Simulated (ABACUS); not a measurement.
AgI under changes of volume

One of the cells (33.902 Å³/atom); the others are scaled copies at fixed shape and fractional positions:

```
I Ag
1.0
     0.00000    3.23650    3.23650
     3.23650    0.00000    3.23650
     3.23650    3.23650    0.00000
I Ag
1 1
Direct
  0.75000 0.75000 0.75000
  0.00000 0.00000 0.00000
```

Measurements of this composition are mostly on another form, of space group No. 229.

- Program: ABACUS 3.10.1
- Functional: PBE
- Potentials or basis: PseudoDojo NC SR 0.4.1 PBE standard
- Cutoff: 1116 eV
- Density cutoff: 4463 eV
- Basis: plane waves
- k mesh: 7 × 7 × 7
- Occupations: fermi-dirac, width 0.05 eV
- Spin: no spin polarisation

```tsv
volume (Å³/atom)	energy over the lowest point (meV/atom)	pressure (GPa)
31.868	62.03	5.0
32.546	42.86	4.0
33.224	27.81	3.1
33.902	16.38	2.3
34.580	8.18	1.6
35.258	?	?
35.936	0.00	0.4
```

Question: What does the run at 35.258 Å³/atom give?

Answer: Energy over the lowest point 2.82 meV/atom; pressure 0.9 GPa.

Worked out: A Birch-Murnaghan fit of order 3 (a polynomial in V^(-2/3)) to the other rows has its minimum at 36.46 Å³/atom, just outside them, with B0 = V·E''(V) = 26 GPa and B' = 5.6. It gives 2.83 meV/atom at 35.258 Å³/atom, against the run's 2.82, and -dE/dV = 1.0 GPa, against 0.9.

Energies are extrapolated to zero smearing.

Timing: 7 timed runs behind this (PBE equation of state; inputs of 2 atoms) took 7.5 to 10 s of wall time each (median 7.6 s), on 4 MPI ranks of Intel Xeon Platinum 8488C (Sapphire Rapids). Launch command: `OMP_NUM_THREADS=1 mpirun -np 4 abacus > log`. The hosts were shared, so the times are rough.
